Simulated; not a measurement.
EuAgAs: levels along high-symmetry lines

```
Eu Ag As
1.0
     4.51600    0.00000    0.00000
    -2.25800    3.91097    0.00000
     0.00000    0.00000    8.10700
Eu Ag As
2 2 2
Direct
  0.00000 0.00000 0.00000
  0.00000 0.00000 0.50000
  0.33333 0.66667 0.75000
  0.66667 0.33333 0.25000
  0.33333 0.66667 0.25000
  0.66667 0.33333 0.75000
```

Atom numbers follow the list: Eu1, Eu2, Ag3, Ag4, As5, As6.

The cell is COD entry 7209306, as deposited and not checked against the literature; nothing was relaxed.

Where the f shell is localised, expect the real compound to differ from this run without U.

The magnetic state is the one reached from the start moments; no search over orders was made, so it needn't be the ground state.

No spin–orbit coupling, which matters for the heavy atoms here.

Level of theory: DFT, PBE, all-electron LAPW, scalar-relativistic.

Sampling and basis: a Γ-centred 8×8×4 k mesh, Fermi–Dirac smearing of 0.05 eV, basis error target 0.5 meV/atom, spin-polarised from start moments Eu1 7, Eu2 7 μB, ending with a cell moment of 13.99 μB.

Points in fractions of the reciprocal vectors of this cell: Γ (0, 0, 0), M (0.5, 0, 0), K (0.333, 0.333, 0), A (0, 0, 0.5), L (0.5, 0, 0.5), H (0.333, 0.333, 0.5). The path joins them by straight lines in the order Γ–M–K–Γ–A–L–H–A–L; legs that retrace an earlier one aren't tabulated. Energies are in eV from the Fermi level.

(1) Metal or insulator at this level of theory?

(2) Tabulate bands 78 to 83 of the spin-down channel, counted from the lowest band of the run, along the path.

Answers

(1) No gap opens: metallic or semimetallic.

(2) 
| k (1/Å) | point | band 78 | band 79 | band 80 | band 81 | band 82 | band 83 |
| --- | --- | --- | --- | --- | --- | --- | --- |
| 0.00 | Γ | -1.06 | -0.23 | -0.16 | -0.16 | 0.52 | 1.18 |
| 0.20 |  | -1.35 | -1.19 | -0.75 | 0.58 | 1.18 | 1.34 |
| 0.40 |  | -1.67 | -1.49 | -1.48 | 0.55 | 1.45 | 1.61 |
| 0.60 |  | -2.38 | -1.83 | -1.64 | 0.28 | 0.98 | 1.99 |
| 0.80 | M | -1.98 | -1.93 | -1.82 | 0.15 | 0.64 | 2.36 |
| 0.92 |  | -2.33 | -1.91 | -1.82 | 0.50 | 0.72 | 2.37 |
| 1.04 |  | -2.68 | -1.85 | -1.83 | 0.96 | 1.17 | 2.39 |
| 1.15 |  | -2.71 | -1.82 | -1.80 | 1.30 | 1.82 | 2.05 |
| 1.27 | K | -2.74 | -1.79 | -1.79 | 1.66 | 1.66 | 2.24 |
| 1.50 |  | -2.53 | -2.16 | -1.68 | 1.26 | 1.78 | 2.04 |
| 1.73 |  | -2.08 | -1.86 | -1.53 | 1.32 | 1.49 | 1.73 |
| 1.96 |  | -1.37 | -1.27 | -0.89 | 0.80 | 1.21 | 1.31 |
| 2.19 | Γ | -1.06 | -0.23 | -0.16 | -0.16 | 0.52 | 1.18 |
| 2.29 |  | -1.04 | -0.21 | -0.21 | -0.05 | 0.53 | 1.27 |
| 2.39 |  | -0.96 | -0.34 | -0.34 | 0.23 | 0.54 | 1.55 |
| 2.49 |  | -0.84 | -0.51 | -0.51 | 0.42 | 0.54 | 2.03 |
| 2.58 | A | -0.68 | -0.68 | -0.68 | 0.51 | 0.51 | 2.38 |
| 2.78 |  | -1.47 | -0.97 | -0.97 | 1.10 | 1.10 | 2.04 |
| 2.98 |  | -1.97 | -1.57 | -1.57 | 1.01 | 1.01 | 1.80 |
| 3.18 |  | -2.12 | -1.70 | -1.70 | 0.61 | 0.61 | 1.72 |
| 3.39 | L | -2.34 | -1.56 | -1.56 | 0.52 | 0.52 | 1.65 |
| 3.50 |  | -2.51 | -1.55 | -1.55 | 0.58 | 0.58 | 1.85 |
| 3.62 |  | -2.90 | -1.54 | -1.54 | 0.69 | 0.69 | 2.34 |
| 3.73 |  | -3.29 | -1.53 | -1.53 | 0.80 | 0.80 | 2.82 |
| 3.85 | H | -3.45 | -1.53 | -1.53 | 0.84 | 0.84 | 2.99 |
| 4.08 |  | -2.97 | -1.58 | -1.58 | 0.78 | 0.78 | 2.61 |
| 4.31 |  | -2.22 | -1.67 | -1.67 | 1.06 | 1.06 | 2.12 |
| 4.54 |  | -1.62 | -1.06 | -1.06 | 1.23 | 1.23 | 2.03 |
| 4.78 | A | -0.68 | -0.68 | -0.68 | 0.51 | 0.51 | 2.38 |

The run behind this (6 atoms in its input) took 6.2 min of wall time on 2 threads (processor not recorded). The program was a development build.
